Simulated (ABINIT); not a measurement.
A run of ABINIT 10.8.3 (patched build) is set up as follows.

File run.abi:

```
# Datasets: one volume each
ndtset 7
getwfk -1
scalecart1 3*0.9795861087
scalecart2 3*0.9864848297
scalecart3 3*0.9932883884
scalecart4 3*1.0000000000
scalecart5 3*1.0066227096
scalecart6 3*1.0131594038
scalecart7 3*1.0196128224

# Pseudopotentials
pp_dirpath "./"
pseudos "Zr.GGA_PBE-JTH.xml, S.GGA_PBE-JTH.xml"

# Structure
acell 3.7123106012 3.7123106012 3.7123106012 Angstrom
rprim
     0.0000000000     0.7071067812     0.7071067812
     0.7071067812     0.0000000000     0.7071067812
     0.7071067812     0.7071067812     0.0000000000
ntypat 2
znucl 40 16
natom 2
typat 1 2
xred
     0.0000000000     0.0000000000     0.0000000000
     0.5000000000     0.5000000000     0.5000000000

# Plane-wave basis
ecut 20.0
pawecutdg 40.0

# k points
kptopt 1
ngkpt 9 9 9
nshiftk 1
shiftk 0.0 0.0 0.0

# Exchange and correlation
ixc -106132
vdw_xc 5

# Bands and occupations
nband 13
occopt 3
tsmear 0.00183747

# SCF cycle
nstep 100
tolvrs 1.0e-9

# Output
iomode 3
prtwf 1
prtden 0
prteig 0
prtebands 0
enunit 1
```

Potentials or basis: JTH PAW PBE v2.0.

Command:

```console
$ abinit run.abi > log 2>&1
```

Predict the pressure derivative of the bulk modulus.

5.1.

What does it give for the bulk modulus?

159 GPa.

Energy against volume, from the lowest point:
| volume (Å³/atom) | energy (meV/atom) |
| --- | --- |
| 17.003 | 0.00 |
| 17.364 | 2.27 |
| 17.726 | 11.45 |
| 18.088 | 26.63 |
| 18.450 | 47.17 |
| 18.811 | 72.27 |
| 19.173 | 101.53 |

Caveat: pressures at fixed basis lie under the slope of the energies; the PAW data sets were made with another functional, which shifts forces and pressure a little.

The BP86+D2 equation of state behind this (2 atoms in its input) took 94 s of wall time on one thread of Arm Neoverse V2. The host was shared with other jobs.
